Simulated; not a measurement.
## YbCu2Si2: the effect of functional

The system is YbCu2Si2.

```
Yb Cu Si
1.0
    -2.01830    2.01830    4.90160
     2.01830   -2.01830    4.90160
     2.01830    2.01830   -4.90160
Yb Cu Si
1 2 2
Direct
  0.00000 0.00000 0.00000
  0.25000 0.75000 0.50000
  0.75000 0.25000 0.50000
  0.38076 0.38076 0.00000
  0.61924 0.61924 0.00000
```

The cell comes from a database or a generator and needn't be the stable form of this composition.

Alike in all runs:

```yaml
Program: an electronic-structure code
Task: band structure
Potentials_or_basis: built-in PAW
k_mesh: 9 × 9 × 9
Occupations: fermi-dirac, width 0.05 eV
Spin: collinear spin, ferromagnetic start
Starting_moments: "[1.0, 0.6, 0.6, 0.0, 0.0] μB"
```

| functional | cutoff | pressure (GPa) | moment (μB) | largest force (eV/Å) |
| --- | --- | --- | --- | --- |
| LDA | 420 eV (not typed: the program's choice for these potentials) | -8.4 | 0.00 | 0.24 |
| PBEsol | 420 eV (not typed: the program's choice for these potentials) | -5.0 | 0.00 | 0.15 |
| r2SCAN | 500 eV (not typed: the program's choice for these potentials) | ? | ? | ? |

Question: What does the run with functional r2SCAN give?

Answer: Pressure -2.9 GPa; moment 0.18 μB; largest force 0.06 eV/Å.

Caveats: the PAW data sets come from PBE, with cores solved anew for the run's functional, which leaves a small shift of forces and pressure; the starting moments weren't kept; the magnetic or orbital state may not be the lowest (some runs).

Wall-clock times with 5 atoms in the input: PBEsol band structure, 64 s; LDA band structure, 70 s; r2SCAN band structure, 2.8 min. They ran on 2 threads of Arm Neoverse V1. Launch command: `dft run input.yaml --threads 2 --pin off --max-ram 5632MiB --backend cpu --events-out ev --progress --plain --runs-dir out`. This isn't a like-for-like benchmark. The hosts were shared, so the times are rough. The program was a development build.
